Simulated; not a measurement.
How much do the gradients of La2MgTiO6 depend on the method?

Cell: a COD entry, its atoms then relaxed with PBE in this cell.

```cif
data_La2MgTiO6
_symmetry_space_group_name_H-M 'P2_1/c'
_symmetry_Int_Tables_number 14
_cell_length_a 5.5467
_cell_length_b 5.5616
_cell_length_c 9.6026
_cell_angle_alpha 90.000
_cell_angle_beta 125.243
_cell_angle_gamma 90.000
loop_
_atom_site_label
_atom_site_type_symbol
_atom_site_symmetry_multiplicity
_atom_site_Wyckoff_symbol
_atom_site_fract_x
_atom_site_fract_y
_atom_site_fract_z
La La 4 e 0.7438 0.0339 0.7507
Mg Mg 2 c 0.0000 0.0000 0.5000
Ti Ti 2 b 0.5000 0.5000 0.5000
O9 O 4 e 0.2623 0.2930 0.5416
O13 O 4 e 0.3370 0.7814 0.5432
O17 O 4 e 0.8234 0.4822 0.7434
```

One atom of each set is listed.

First run. The numbers come from a DFT calculation (PBE, plane waves and PAW, scalar-relativistic, 420 eV cutoff, Γ-centred 5×4×3 k-points, Fermi–Dirac smearing 0.02 eV).

| site | V_zz (10²¹ V/m²) | η |
| --- | --- | --- |
| La | -11.52 | 0.33 |
| Mg | -0.15 | 0.82 |
| Ti | -0.68 | 0.59 |
| O9 | 1.35 | 0.51 |
| O13 | 1.30 | 0.83 |
| O17 | -0.84 | 0.78 |

Second run. The same atoms and settings, except that the functional is LDA.

(1) What does the second run give?

Answers

(1) 

```csv
site,V_zz,η,change of V_zz
La,-11.73,0.33,-0.21
Mg,-0.14,0.77,+0.01
Ti,-0.68,0.58,0.00
O9,1.41,0.43,+0.06
O13,1.36,0.72,+0.06
O17,-0.83,0.95,+0.01
```

The largest change of V_zz is on La, from -11.52 to -11.73. In per cent, |V_zz| changes by +2 on La, -1 on Ti, -1 to +4 on O (all sites that start above 0.5). Where |V_zz| stays above 0.1, η moves most on O17, from 0.78 to 0.95.

Without spin–orbit coupling (the program notes it for La) the gradients can shift by some per cent, and by up to a factor of two, as the program warns.
For the first run: At this cell the principal stresses reach 5 GPa in size with PBE, which can matter for small gradients.
For the second run: At this cell the LDA pressure is -6 GPa, so with LDA the cell would shrink if it were relaxed.

Cost: of two timed runs behind this (inputs of 20 atoms), the shorter took 51 s of wall time and the longer 2.5 min, on one thread of Intel Xeon Platinum 8488C (Sapphire Rapids). Launch command: `dft run input.yaml --threads 1 --pin off --max-ram 3072MiB --backend cpu --events-out ev --progress --plain --runs-dir out`. The hosts were shared, and the program was a development build.
